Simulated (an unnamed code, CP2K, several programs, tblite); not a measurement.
Energy against volume for WP2 (started from an entry of an open crystallographic database), at fixed shape and fractional coordinates, computed by several methods (PBE and r2SCAN, where shown, with plane waves in the unnamed code); the cell shown is that of r2SCAN. With free coordinates or axes held, a curve is too stiff, and on another method's shape its minimum isn't the method's own volume. Space group Cmc2_1 (No. 36), orthorhombic; a = 3.185 Å, b = 11.168 Å, c = 4.989 Å in the conventional setting, 14.79 Å³ an atom. P has 1 P at 2.16 Å and 4 W at 2.49–2.50 Å; P has 1 P at 2.16 Å and 3 W at 2.50–2.51 Å; W has 7 P at 2.49–2.51 Å. Calculated for a static, non-magnetic cell. Energies count from each curve's lowest point; fits are third-order Birch-Murnaghan.

```xyz
6
Lattice="1.5925 -5.5840 0.0000 1.5925 5.5840 0.0000 0.0000 0.0000 4.9892" Properties=species:S:1:pos:R:3 pbc="T T T"
P     1.5925   -0.7723    0.5860
P     1.5925    0.7723    3.0807
P     1.5925   -2.2402    3.9935
P     1.5925    2.2402    1.4989
W     1.5925   -4.5414   -0.0045
W     1.5925    4.5414    2.4902
```

light PBE (260 eV, its own mesh), on the shape of the cell shown:
```
V (Å³/atom)  E (meV/atom)
     13.605         93.07
     14.197         31.25
     14.789          0.00
     15.380          0.27
     15.972         35.57
     16.563         82.62
```
The points scatter about a smooth fit, as a low cutoff and a light mesh can make them, so no fit is quoted.

r2SCAN, on the shape of its own relaxed cell:
```
V (Å³/atom)  E (meV/atom)
     13.901         38.99
     14.345          9.10
     14.789          0.00
     15.232          8.59
     15.676         32.22
```
V₀ = 14.78 Å³ an atom and B₀ = 213 GPa.

PBE, on the shape of its own relaxed cell:

| V (Å³/atom) | E (meV/atom) |
| --- | --- |
| 14.011 | 37.61 |
| 14.458 | 8.79 |
| 14.906 | 0.00 |
| 15.353 | 8.20 |
| 15.800 | 30.83 |

V₀ = 14.90 Å³ an atom and B₀ = 203 GPa.

GFN2-xTB (tblite), on the shape of the cell shown, as a cluster of 72 atoms at the zone centre:
```tsv
V (Å³/atom)	E (meV/atom)
13.014	134.14
13.901	31.80
14.789	0.00
15.676	15.39
16.563	62.89
```
V₀ = 14.89 Å³ an atom and B₀ = 136 GPa.

PBE/SZV (CP2K), on the shape of the cell shown:
```
V (Å³/atom)  E (meV/atom)
     13.014        611.88
     13.901        307.62
     14.789        123.86
     15.676         29.03
     16.563          0.00
```
The lowest point is an end point, so the minimum isn't bracketed.

Wall-clock times, where recorded: PBE single point in the unnamed code (11 runs, 6 atoms), 1 to 7.4 s each on 2 threads; r2SCAN single point in the unnamed code (5 runs, 6 atoms), 15 to 17 s each on 2 threads. They ran on Arm Neoverse V1. The times give a sense of scale, and aren't a controlled comparison. The hosts were shared with other jobs. The unnamed code was a development build.
